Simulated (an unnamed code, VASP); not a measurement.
# TiFe: VASP beside the unnamed code, part 2 of 2

Wanted: the spread between two codes on one cell, functional and k mesh. The cell is taken from a series of runs on this material, whose earlier steps may have relaxed, scaled, displaced or heated it; both programs get it as it stands.

VASP 6.6.1 and the unnamed code.

So far: The structure; VASP: elastic constants, BLYP.

## Step 3: unnamed code: elastic constants, BLYP

Level of this step: the unnamed code beside VASP: Kohn-Sham DFT, plane waves, BLYP (unnamed code).

The unnamed code runs on its default PAW (the set named soft_2) files.

The same cell, functional (in two slightly different forms), mesh and smearing now go to the unnamed code, which takes its cutoff from its data sets.

The input, input.yaml:

```yaml
crystal:
  lattice:
    - [2.9847747766, 0.0, 0.0]
    - [0.0, 2.9847747766, 0.0]
    - [0.0, 0.0, 2.9847747766]
  atoms:
    - { symbol: Ti, position: [0.5, 0.5, 0.5] }
    - { symbol: Fe, position: [0.0, 0.0, 0.0] }
kpoints:
  mp_grid: { grid: [20, 20, 20] }
hamiltonian:
  xc: blyp
scf:
  occupations: { method: methfessel_paxton, width: 0.25 }
output:
  forces: true
  stress: true
  eigenvalues: true
elastic:
  mode: relaxed_ion
  stencil: two_point
  amplitude: 0.01
```

Run with:

```sh
$ dft run input.yaml --threads 4 --pin off --max-ram 16384MiB --backend cpu --events-out ev --progress --plain --runs-dir out
```

Numbers of over 12 decimals in the logs are rounded to 6 here.

The program printed:

```text
Engine: dft, x86_64-unknown-linux-gnu
Pseudopotentials: kind: paw
Pseudopotential: Ti, paw, valence charge 12, recommended cutoff 420 eV (normal), Ti.paw
Pseudopotential: Fe, paw, valence charge 16, recommended cutoff 420 eV (normal), Fe.paw
Functional definition: BLYP
  parameter beta = 0.0042
  parameter a = 0.04918
  parameter b = 0.132
  parameter c = 0.2533
  parameter d = 0.349
  exchange = b88_x(beta = beta)
  correlation = lyp_c(a = a, b = b, c = c, d = d)
Crystal: 2 atoms, lattice volume = 26.591 Å³
Basis set: ecut = 420 eV, 485 PW (Γ), exchange–correlation on 48×48×48 points (8 copies of the dense FFT grid, shifted against one another)
Bands: 18, of which v1, the nominal top of the filled ones, is band 14 counted from 1 (13 counted from 0)
Symmetry: 48 space group operations
Space group: Pm-3m (ITA 221), of the structure as read, at distance tolerance 3.0e-5 Å
k-points: 286 of 8000
Non-local potential: Ti, projectors of the file, l = 0: 3, l = 1: 2, l = 2: 3, l = 3: 1
Non-local potential: Fe, projectors of the file, l = 0: 3, l = 1: 2, l = 2: 3, l = 3: 1
PAW form: soft (Blöchl's): semilocal exchange-correlation on the pseudo side does not see the compensation charge
PAW frozen core: Ti, regenerated for the run's functional, and the local potential with it (the file was generated under x = pbe(κ = 0.804, μ = 0.219515), c = pbe(β = 0.066725))
PAW frozen core: Fe, regenerated for the run's functional, and the local potential with it (the file was generated under x = pbe(κ = 0.804, μ = 0.219515), c = pbe(β = 0.066725))
PAW one-centre angular grid: Ti, 590 points (default); XC on 64 Gauss nodes
PAW one-centre angular grid: Fe, 590 points (default); XC on 64 Gauss nodes
Initial density: superposition of atomic densities (neutral atoms: chi_scale 0, normalization atom), corrected by the library's trained network
Initial wavefunctions: pseudopotential atomic-orbital guess
Functional: x = b88, c = lyp
SCF iter   1: F=—  HF=-6994.973873 eV  |F-HF|=—  |Δ(HF+E_count)|=         —  Δρ=4.24e-2  dr2=4.60e-1  ethr=1.77e-3  ⟨swp⟩=3.1  Hψ=18207  notcnv=0
preconditioner: auto → none  [metal: Δε(μ)=0.004 eV  Ē_g=3.525 eV  σ=0.250 eV  W_gap=0.01  n_scr=6 (ndim 8)  ℏωp=24.9 eV  f_vac=0.000  D(μ)=0.78/eV (n_scr^D=6)  sad-step TF]
SCF iter   2: F=—  HF=-6994.946154 eV  |F-HF|=—  |Δ(HF+E_count)|=   2.77e-2  S|Δr|=    0.00e0  Δρ=1.97e-2  dr2=1.17e-1  ethr=1.64e-3  ⟨swp⟩=2.0  Hψ=8234  notcnv=0
SCF iter   3: F=—  HF=-6994.939740 eV  |F-HF|=—  |Δ(HF+E_count)|=   6.41e-3  S|Δr|=    0.00e0  Δρ=5.04e-3  dr2=6.31e-3  ethr=4.19e-4  ⟨swp⟩=1.0  Hψ=5148  notcnv=0
SCF iter   4: F=—  HF=-6994.939347 eV  |F-HF|=—  |Δ(HF+E_count)|=   3.93e-4  S|Δr|=    0.00e0  Δρ=7.84e-4  dr2=8.40e-5  ethr=2.25e-5  ⟨swp⟩=2.0  Hψ=6349  notcnv=0
SCF iter   5: F=—  HF=-6994.939385 eV  |F-HF|=—  |Δ(HF+E_count)|=   3.85e-5  S|Δr|=    0.00e0  Δρ=5.49e-5  dr2=1.88e-7  ethr=3.00e-7  ⟨swp⟩=2.0  Hψ=6704  notcnv=0
SCF iter   6: F=—  HF=-6994.939388 eV  |F-HF|=—  |Δ(HF+E_count)|=   2.96e-6  S|Δr|=    0.00e0  Δρ=1.47e-5  dr2=4.35e-8  ethr=6.71e-10  ⟨swp⟩=2.0  Hψ=9294  notcnv=0
SCF iter   7: F=—  HF=-6994.939388 eV  |F-HF|=—  |Δ(HF+E_count)|=   3.79e-9  S|Δr|=    0.00e0  Δρ=1.36e-6  dr2=3.38e-10  ethr=1.55e-10  ⟨swp⟩=2.2  Hψ=6924  notcnv=0
SCF iter   8: F=—  HF=-6994.939388 eV  |F-HF|=—  |Δ(HF+E_count)|=  1.46e-11  S|Δr|=    0.00e0  Δρ=2.42e-7  dr2=7.62e-12  ethr=1.21e-12  ⟨swp⟩=2.0  Hψ=8680  notcnv=0
SCF iter   9: F=—  HF=-6994.939388 eV  |F-HF|=—  |Δ(HF+E_count)|=    0.00e0  S|Δr|=    0.00e0  Δρ=5.24e-8  dr2=3.54e-13  ethr=2.72e-14 (applied; sched 1.00e-12)  ⟨swp⟩=2.1  Hψ=6845  notcnv=0
SCF iter  10: F=-6994.939388 eV  HF=-6994.939388 eV  |F-HF|=0.00e0  |Δ(HF+E_count)|=    0.00e0  S|Δr|=    0.00e0  Δρ=2.16e-9  dr2=5.32e-16  ethr=1.00e-12  ⟨swp⟩=3.7  Hψ=15572  notcnv=0
SCF 1 converged in 10 iterations: F = -6994.939388 eV  dr2 = 5.32e-16
  greatest PAW one-centre occupation: 1.000 electrons in one spin orbital (limit 2), on the Fe atom at site 1 (counted from 0), in its partial waves of l = 0
Crystal: 2 atoms, lattice volume = 26.325 Å³
Symmetry: 16 space group operations
k-points: 726 of 8000
Initial density: handed on by an earlier stage of this run
Initial wavefunctions: those handed on with the density
[...]
preconditioner: auto → none  [metal: Δε(μ)=0.001 eV  Ē_g=3.585 eV  σ=0.250 eV  W_gap=0.00  n_scr=6 (ndim 8)  ℏωp=25.1 eV  f_vac=0.000  D(μ)=0.58/eV (n_scr^D=0)]
[...]
Crystal: 2 atoms, lattice volume = 26.857 Å³
Basis set: ecut = 420 eV, 503 PW (Γ), exchange–correlation on 48×48×48 points (8 copies of the dense FFT grid, shifted against one another)
[...]
preconditioner: auto → none  [metal: Δε(μ)=0.010 eV  Ē_g=3.506 eV  σ=0.250 eV  W_gap=0.04  n_scr=6 (ndim 8)  ℏωp=24.8 eV  f_vac=0.000  D(μ)=0.61/eV (n_scr^D=0)]
[...]
SCF 3 converged in 8 iterations: F = -6994.936536 eV  dr2 = 5.28e-15
Crystal: 2 atoms, lattice volume = 26.590 Å³
Basis set: ecut = 420 eV, 489 PW (Γ), exchange–correlation on 48×48×48 points (8 copies of the dense FFT grid, shifted against one another)
Symmetry: 8 space group operations
k-points: 1221 of 8000
[...]
preconditioner: auto → none  [metal: Δε(μ)=0.010 eV  Ē_g=3.546 eV  σ=0.250 eV  W_gap=0.04  n_scr=6 (ndim 8)  ℏωp=24.9 eV  f_vac=0.000  D(μ)=0.59/eV (n_scr^D=0)]
[...]
SCF iter   7: F=—  HF=-6994.938867 eV  |F-HF|=—  |Δ(HF+E_count)|=  9.37e-11  S|Δr|=    0.00e0  Δρ=1.35e-7  dr2=1.58e-12  ethr=2.37e-13 (applied; sched 1.00e-12)  ⟨swp⟩=2.0  Hψ=29286  notcnv=0
SCF iter   8: F=-6994.938867 eV  HF=-6994.938867 eV  |F-HF|=9.09e-13  |Δ(HF+E_count)|=  5.46e-12  S|Δr|=    0.00e0  Δρ=1.60e-8  dr2=2.17e-14  ethr=1.00e-12  ⟨swp⟩=4.0  Hψ=79118  notcnv=0
SCF 4 converged in 8 iterations: F = -6994.938867 eV  dr2 = 2.17e-14
iter 1 solved again at ethr=5.20e-9 eV; its pass at ethr=3.10e-3 eV (dr2=1.46e-6 eV) is discarded
SCF iter   1: F=—  HF=-6994.938506 eV  |F-HF|=—  |Δ(HF+E_count)|=         —  Δρ=3.60e-4  dr2=1.43e-6  ethr=5.20e-9  ⟨swp⟩=2.3  Hψ=112547  notcnv=0
SCF iter   2: F=—  HF=-6994.938777 eV  |F-HF|=—  |Δ(HF+E_count)|=   2.70e-4  S|Δr|=    0.00e0  Δρ=1.78e-4  dr2=2.39e-7  ethr=5.11e-9  ⟨swp⟩=1.1  Hψ=22489  notcnv=0
SCF iter   3: F=—  HF=-6994.938865 eV  |F-HF|=—  |Δ(HF+E_count)|=   8.81e-5  S|Δr|=    0.00e0  Δρ=3.31e-5  dr2=7.82e-8  ethr=8.53e-10  ⟨swp⟩=2.2  Hψ=30020  notcnv=0
SCF iter   4: F=—  HF=-6994.938867 eV  |F-HF|=—  |Δ(HF+E_count)|=   1.93e-6  S|Δr|=    0.00e0  Δρ=1.59e-6  dr2=4.61e-10  ethr=2.79e-10  ⟨swp⟩=2.0  Hψ=28743  notcnv=0
SCF iter   5: F=—  HF=-6994.938867 eV  |F-HF|=—  |Δ(HF+E_count)|=  2.20e-10  S|Δr|=    0.00e0  Δρ=5.77e-7  dr2=3.74e-11  ethr=1.65e-12  ⟨swp⟩=2.5  Hψ=39509  notcnv=0
SCF iter   6: F=—  HF=-6994.938867 eV  |F-HF|=—  |Δ(HF+E_count)|=  3.22e-10  S|Δr|=    0.00e0  Δρ=8.01e-8  dr2=1.31e-12  ethr=1.33e-13 (applied; sched 1.00e-12)  ⟨swp⟩=2.0  Hψ=29324  notcnv=0
SCF iter   7: F=-6994.938867 eV  HF=-6994.938867 eV  |F-HF|=9.09e-13  |Δ(HF+E_count)|=  2.73e-12  S|Δr|=    0.00e0  Δρ=1.19e-8  dr2=2.08e-14  ethr=1.00e-12  ⟨swp⟩=4.0  Hψ=75605  notcnv=0
SCF 5 converged in 7 iterations: F = -6994.938867 eV  dr2 = 2.08e-14
SCF converged after 10 iterations
Stability not checked: this state was not tested for a lower state beside it, because cold or Methfessel-Paxton smearing, or corrected tetrahedra, fill the levels in a way that the test cannot read (fill_not_monotonic; see scf.lower_state_search)
Free energy (F): -6994.939388 eV
Harris-Foulkes:  -6994.939388 eV  (|F-HF|=0.00e0)
Internal energy: -6994.947345 eV  (E = F + TS)
E sigma→0 (E₀):  -6994.941377 eV
Entropy (-TS):   0.007957 eV (3.979 meV/atom)
Fermi energy:    17.351011 eV
--- Per-component energies (eV) ---
  E_band       = -344.608612
  E_kinetic    = 629.472713
  E_local      = -2983.195646  (includes V_loc(G=0)·N_el)
  E_nonlocal   = 220.060227
  E_hartree    = 1263.394730
  E_xc         = -213.436078
  E_vxc        = -271.068434  (∫ρ·V_xc dr)
  E_paw        = -2430.823016  (= ΣΔE_a)
  E_vpaw       = -466.667825  (= ΣTr[D̂ρ^β])
  E_aug_tail   = 0.000891  (compensation charges beyond the density's cutoff)
  E_ewald      = -3480.448049
  E_core_change = 0.026883  (= ΣΔE_core)
  E_smearing   = 0.007957  (= −TS)
  E_closure    = 0.000000  (closes the sum)
  Σ components = -6994.939388   (vs F -6994.939388, Δ=0.00e0)
--- Forces (eV/Å), atoms counted from 1 ---
  atom   1  Ti     0.00000000    -0.00000000    -0.00000000
  atom   2  Fe    -0.00000000    -0.00000000     0.00000000
  max |Σ_I F_I| component: 1.67e-29 eV/Å
--- Stress (GPa, compression-positive) ---
       -0.004210       0.000000       0.000000
        0.000000      -0.004210       0.000000
        0.000000       0.000000      -0.004210
  P = ⅓ Tr σ = -0.0042 GPa (-0.042 kbar)
--- Band table (eV; the first three rows and the last of 286) ---
  k-point 0: bands = [... 10 lower, 13.7903, 16.2760, 16.2760, 16.2760, 18.5419, 18.5419, 20.2612, 20.2612]
  k-point 1: bands = [... 10 lower, 13.8158, 16.2725, 16.2725, 16.2870, 18.5125, 18.5535, 20.1895, 20.1895]
  k-point 2: bands = [... 10 lower, 13.8896, 16.2630, 16.2630, 16.3194, 18.4252, 18.5860, 19.9917, 19.9917]
  k-point 285: bands = [... 10 lower, 15.2328, 15.4943, 15.4943, 15.4943, 17.4396, 17.4396, 20.5579, 20.5579]
--- Elastic constants: 2 strain directions × 2 members + reference (group order 48) ---
  dense FFT box of the reference and of every strained cell: 24×24×24
  strains applied: 11, 23; error gains: componentwise 1.00 (the most a stress slope's error grows in a printed constant), spectral 1.73 (1 for all six strains in a standard setting)
  C = ∂σ_k/∂η_j (tension-positive GPa; Voigt order 11 22 33 23 13 12):
       350.894     91.955     91.955     -0.000     -0.000     -0.000
        91.955    350.894     91.955     -0.000     -0.000     -0.000
        91.955     91.955    350.894     -0.000     -0.000     -0.000
        -0.000     -0.000     -0.000     62.761      0.000      0.000
         0.000      0.000     -0.000      0.000     62.761      0.000
        -0.000     -0.000      0.000      0.000      0.000     62.761
  reference stress σ⁰ (GPa):      0.004      0.004      0.004     -0.000     -0.000     -0.000
  C* (energy form; C + prestress term) asymmetry max|C*_kj − C*_jk| = 1.421e-14 GPa — a small one proves nothing (zero by symmetry where the batch's group is 432, −43m or m−3m); a large one is finite-difference/SCF noise where every solve meets its electron count
  moduli (Voigt/Reuss/Hill, GPa): K = 178.27/178.27/178.27   G = 89.44/79.05/84.25   E = 218.35   ν = 0.296
  mechanically stable: yes (min eigenvalue of sym C = 62.76 GPa)
  strain η (Voigt 11):  stress-route row diagonal C_11 = 350.89 GPa, energy-path curvature d²(F+E_count+ΔE)/dδ²/Ω₀ = 350.93 GPa
         δ    σ_11 (GPa)             F (eV)   n_scf  n_hpsi   n_pw
    -1.000e-2      -3.6279       -6994.9364145       9  251909    536   relax 0 steps, max|allowed force component| 3.16e-30 eV/Å
     1.000e-2       3.3899       -6994.9365357       8  213999    552   relax 0 steps, max|allowed force component| 8.87e-30 eV/Å
  strain η (Voigt 23):  stress-route row diagonal C_44 = 62.76 GPa, energy-path curvature d²(F+E_count+ΔE)/dδ²/Ω₀ = 62.73 GPa
         δ    σ_23 (GPa)             F (eV)   n_scf  n_hpsi   n_pw
    -1.000e-2      -0.6276       -6994.9388667       8  430279    536   relax 0 steps, max|allowed force component| 1.32e-29 eV/Å
     1.000e-2       0.6276       -6994.9388667       7  358145    536   relax 0 steps, max|allowed force component| 1.65e-28 eV/Å
```

Run time: 31 s. Hardware: 4 threads of Intel Xeon Platinum 8259CL at 2.50GHz (Skylake/Cascade Lake), shared host; peak memory 0.89 GiB.

The column dr2 measures how far the density is from self-consistency, as an energy; F and HF (Harris–Foulkes) agree once it is small.

## Step 4: Side by side

Known differences besides the potentials themselves: the data sets hold 28 valence electrons in the unnamed code (on its default PAW (the set named soft_2) files) and 20 in VASP; the cutoff is 420 eV in the unnamed code and 600 eV in VASP; the unnamed code makes its cores anew for this functional, VASP keeps those of its PBE data sets; VASP's log shows a relativistic correction to its local exchange, the unnamed code's none; VASP takes each elastic constant from one size of strain, the unnamed code from those that its log lists. Total energies have different zeros and are not compared.

The two programs side by side:

| quantity | unnamed code | VASP | difference |
| --- | --- | --- | --- |
| C11 (GPa) | 350.9 | 346.9 | +1.14 % |
| C22 (GPa) | 350.9 | 346.9 | +1.14 % |
| C33 (GPa) | 350.9 | 346.9 | +1.14 % |
| C12 (GPa) | 92.0 | 91.5 | +0.51 % |
| C13 (GPa) | 92.0 | 91.5 | +0.51 % |
| C23 (GPa) | 92.0 | 91.5 | +0.51 % |
| C44 (GPa) | 62.8 | 61.0 | +2.80 % |
| C55 (GPa) | 62.8 | 61.0 | +2.80 % |
| C66 (GPa) | 62.8 | 61.0 | +2.80 % |

## Step 5: What came out

| Item | Value |
| --- | --- |
| difference in C44 (elastic constants, BLYP) | 2.8 % |

The difference in C44 is 2.8 % (elastic constants, BLYP), within the 5 % picked in this series as the mark of a large difference. The data sets hold unlike numbers of valence electrons (28 in the unnamed code and 20 in VASP), so part of the differences may come from the potentials. How closely two codes agree says nothing of how well the functional describes the real material.

[Lines on the potential files, build, host, timing and source positions are cut from VASP's logs without a mark.]

[Logs are printed without paths, hosts, clocks, repeated set-up lines and the standing remarks that a program may print on its own settings, such as how far it seeks lower states.]

[Hosts, paths, dates, database ids (printed as entryN), source tags and the programs' standing remarks are cut or masked in the printed files.]

[VASP runs that did not converge can be left out without a line of their own.]
